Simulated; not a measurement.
# K2SO4: do the settings matter for the field gradients?

This input was run with an electronic-structure code:

```yaml
crystal:
  lattice:
    - [3.015186, -4.982277, 0.0]
    - [3.015186, 4.982277, 0.0]
    - [-0.026332, 0.0, 8.029685]
  atoms:
    - { symbol: K, position: [0.691955, 0.308045, 0.75] }
    - { symbol: K, position: [0.308045, 0.691955, 0.25] }
    - { symbol: K, position: [0.0, 0.0, 0.5] }
    - { symbol: K, position: [0.0, 0.0, 0.0] }
    - { symbol: S, position: [0.350717, 0.649283, 0.75] }
    - { symbol: S, position: [0.649283, 0.350717, 0.25] }
    - { symbol: O, position: [0.251451, 0.722592, 0.900983] }
    - { symbol: O, position: [0.748549, 0.277408, 0.099017] }
    - { symbol: O, position: [0.722592, 0.251451, 0.400983] }
    - { symbol: O, position: [0.277408, 0.748549, 0.599017] }
    - { symbol: O, position: [0.237271, 0.359025, 0.741] }
    - { symbol: O, position: [0.762729, 0.640975, 0.259] }
    - { symbol: O, position: [0.359025, 0.237271, 0.241] }
    - { symbol: O, position: [0.640975, 0.762729, 0.759] }
kpoints:
  mp_grid: { grid: [5, 5, 3] }
scf:
  occupations: { method: fermi_dirac, width: 0.02 }
  convergence: { dr2_threshold: 1.0e-16 }
  max_iter: 50
hamiltonian:
  xc: pbe
  pseudopotentials: { kind: paw }
output:
  forces: true
  stress: true
  populations: true
  efg:
    quadrupole_moments_barn: { K: 0.0603, S: -0.0694, O: -0.02558 }
    contact_densities: true
```

```sh
dft run input.yaml --threads 1 --pin off --max-ram 2560MiB --backend cpu --events-out ev --progress --plain --runs-dir out
```

It converged. Of its output the block on the nuclei alone is shown, without the SCF iterations, energies, forces and stress (one atom of each set):

```
--- PAW observables at the nuclei: V_zz in 10²¹ V/m², potentials from the cell's mean, atoms counted from 1 ---
  atom   1  K  V_zz =    +1.135512   η = 0.2372   by run symmetry: allowed   C_q = +1.6556 MHz
            electrostatic potential = -2063.744361 V   contact ρ = 34766.459299 e/Å³
  atom   3  K  V_zz =    -0.734620   η = 0.8623   by run symmetry: allowed   C_q = -1.0711 MHz
            electrostatic potential = -2064.034478 V   contact ρ = 34766.612200 e/Å³
  atom   5  S  V_zz =    -0.535944   η = 0.9637   by run symmetry: allowed   C_q = +0.8994 MHz
            electrostatic potential = -1623.677962 V   contact ρ = 19755.162590 e/Å³
  atom   7  O  V_zz =   +13.280871   η = 0.0397   by run symmetry: allowed   C_q = -8.2145 MHz
            electrostatic potential = -619.125199 V   contact ρ = 2157.992026 e/Å³
  atom  11  O  V_zz =   +13.489550   η = 0.0642   by run symmetry: allowed   C_q = -8.3436 MHz
            electrostatic potential = -618.984295 V   contact ρ = 2157.751804 e/Å³
```

Q: Can these gradients be trusted, and how do they compare with a run on standard settings?

A: They agree with the standard run. Against the standard input the change is `scf.convergence.dr2_threshold`: not typed → 1e-16; `scf.max_iter`: not typed → 50. A site carries the number of its first atom; V_zz in 10²¹ V/m².

```tsv
site	V_zz standard	η standard	V_zz here	η here
K1	1.14	0.24	1.14	0.24
K3	-0.73	0.86	-0.73	0.86
S	-0.54	0.96	-0.54	0.96
O7	13.28	0.04	13.28	0.04
O11	13.49	0.06	13.49	0.06
```

All printed values agree. SCF iterations: 7 and 15. The changed input holds an SCF threshold far outside the usual range, which doesn't reach the result here.

On the reference run: The largest force is 0.3 eV/Å, so the atoms aren't at the calculated equilibrium and relaxing them would move these values.

Run times: of two timed runs behind this (inputs of 14 atoms), the shorter took 27 s of wall time and the longer 33 s, on one thread of Arm Neoverse V2. The hosts were shared with other jobs. The program was a development build.
